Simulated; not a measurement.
Runs of the program on FeNi (Tetrataenite). Symmetry: P4/mmm, No. 123, tetragonal system. Conventional cell: a = 2.533 Å, b = 2.533 Å, c = 3.582 Å, α = 90.00°, β = 90.00°, γ = 90.00°. Ni (site symmetry 4/mmm) has 8 Fe at 2.53 Å and 4 Ni at 2.53 Å as nearest neighbours. Fe (site symmetry 4/mmm) is surrounded by 8 Ni at 2.53 Å and 4 Fe at 2.53 Å.

```csv
cell,pressure (GPa),moment (μB)
relaxed to 20 GPa,20.0,2.87
relaxed,0.0,(b)
relaxed to 30 GPa,30.0,2.79
relaxed to 5 GPa,5.0,3.21
relaxed to 10 GPa,10.0,(a)
```

Alike in all rows: task relaxation of cell and atoms; level PBEsol; potentials or basis all-electron LAPW, scalar-relativistic; spin collinear, ferromagnetic start; k mesh 10 × 10 × 8; smearing fermi-dirac 0.05 eV; basis error allowed 0.001 eV/atom.

Question: Fill in the values left out.

Answer: (a) 3.12; (b) 3.25.

Timing: 5 timed runs behind this (PBEsol cell relaxation; inputs of 2 atoms) took 6.4 to 8.7 min of wall time each (median 7.7 min), on 2 threads of Intel Xeon at 2.5 GHz (Skylake/Cascade Lake). The hosts were shared, and the program was a development build.
